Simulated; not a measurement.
# All-electron card of Cu₃Pd

```xyz
4
Lattice="3.7220 0.0000 0.0000 0.0000 3.7220 0.0000 0.0000 0.0000 3.7220" Properties=species:S:1:pos:R:3 pbc="T T T"
Cu    0.0000    1.8610    1.8610
Cu    1.8610    0.0000    1.8610
Cu    1.8610    1.8610    0.0000
Pd    0.0000    0.0000    0.0000
```

Atoms are numbered in the order listed.

The cell is COD entry 1524619, as deposited and not checked against the literature; nothing was relaxed. It differs from other determinations.

Spin polarisation is left out, and whether a magnetic state lies lower isn't shown here.

Computed with an electronic-structure code, DFT, PBE, all-electron LAPW, scalar-relativistic.

Numerical set-up: a Γ-centred 9×9×9 k mesh, Fermi–Dirac smearing of 0.05 eV, basis error target 0.5 meV/atom, no spin polarisation.

```json
{
 "Pressure at this cell": "-0.16 GPa",
 "Band gap": "none: with an odd electron count and no spin polarisation the bands can't all be full, a metal in this set-up (spin order or a larger cell could open a gap)",
 "Density of states at the Fermi level (0.2 eV bin)": "1.98 states/eV per cell",
 "Löwdin charges (with 0.71 e of the cell spilling out of the atomic basis, so their sizes and signs hang on that basis)": "Cu1 0.08, Pd4 0.48 e",
 "Volume per atom": "12.89 Å³"
}
```

Run time: the run behind this (4 atoms in its input) took 59 s of wall time on one thread (processor not recorded). The program was a development build.
